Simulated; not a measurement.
Here is a calculation.

Contents of input:

```
crystal:
  lattice:
    - [0.0, 2.843, 2.843]
    - [2.843, 0.0, 2.843]
    - [2.843, 2.843, 0.0]
  atoms:
    - { symbol: Ca, position: [0.0, 0.0, 0.0] }
    - { symbol: S, position: [0.5, 0.5, 0.5] }
hamiltonian:
  xc: hse06
  pseudopotentials: { kind: paw }
kpoints:
  mp_grid: { grid: [6, 6, 6] }
  band_path:
    path:
      - [[0.0, 0.0, 0.0], [0.5, 0.0, 0.5], [0.5, 0.25, 0.75], [0.375, 0.375, 0.75], [0.0, 0.0, 0.0], [0.5, 0.5, 0.5], [0.625, 0.25, 0.625], [0.5, 0.25, 0.75], [0.5, 0.5, 0.5], [0.375, 0.375, 0.75]]
      - [[0.625, 0.25, 0.625], [0.5, 0.0, 0.5]]
    npoints: 4
scf:
  occupations: { method: fermi_dirac, width: 0.05 }
  n_extra_bands: 6
output:
  forces: true
  stress: true
  eigenvalues: true
  fatbands: false
```

Q: What does it give for the pressure?

A: 0.4 GPa.

Q: Estimate the band gap along the path.

A: 3.40 eV, indirect (least direct gap 4.31 eV).

Levels at the corners of the path, in eV from the valence-band top:
| point | band 4 | band 5 | band 6 | band 7 | band 8 | band 9 | band 10 | band 11 | band 12 | band 13 |
| --- | --- | --- | --- | --- | --- | --- | --- | --- | --- | --- |
| Γ | -21.68 | -12.52 | 0.00 | 0.00 | 0.00 | 5.21 | 5.48 | 5.48 | 5.48 | 6.15 |
| X | -21.74 | -11.80 | -2.56 | -0.91 | -0.91 | 3.40 | 7.14 | 7.14 | 8.51 | 8.61 |
| W | -21.75 | -11.67 | -1.97 | -1.97 | -1.68 | 6.15 | 6.15 | 7.37 | 8.11 | 8.62 |
| K | -21.72 | -11.69 | -2.27 | -2.04 | -1.12 | 4.84 | 7.91 | 7.92 | 8.16 | 8.20 |
| Γ | -21.68 | -12.52 | 0.00 | 0.00 | 0.00 | 5.21 | 5.48 | 5.48 | 5.48 | 6.15 |
| L | -21.69 | -11.60 | -3.40 | -1.22 | -1.22 | 6.19 | 7.67 | 7.91 | 7.91 | 10.01 |
| U | -21.72 | -11.69 | -2.27 | -2.04 | -1.12 | 4.84 | 7.91 | 7.92 | 8.16 | 8.20 |
| W | -21.75 | -11.67 | -1.97 | -1.97 | -1.68 | 6.15 | 6.15 | 7.37 | 8.11 | 8.62 |
| L | -21.69 | -11.60 | -3.40 | -1.22 | -1.22 | 6.19 | 7.67 | 7.91 | 7.91 | 10.01 |
| K | -21.72 | -11.69 | -2.27 | -2.04 | -1.12 | 4.84 | 7.91 | 7.92 | 8.16 | 8.20 |
| U | -21.72 | -11.69 | -2.27 | -2.04 | -1.12 | 4.84 | 7.91 | 7.92 | 8.16 | 8.20 |
| X | -21.74 | -11.80 | -2.56 | -0.91 | -0.91 | 3.40 | 7.14 | 7.14 | 8.51 | 8.61 |

Caveat: the PAW data sets come from PBE, with cores solved anew for the run's functional, which leaves a small shift of forces and pressure; the thresholds are loose for stress.

Run time: a run of the HSE06 band structure behind this (2 atoms in its input) took 35 s of wall time on one NVIDIA H100 GPU, with 2 threads of AMD EPYC 7R13 (Zen 3). The host was shared with other jobs. The program was a development build.
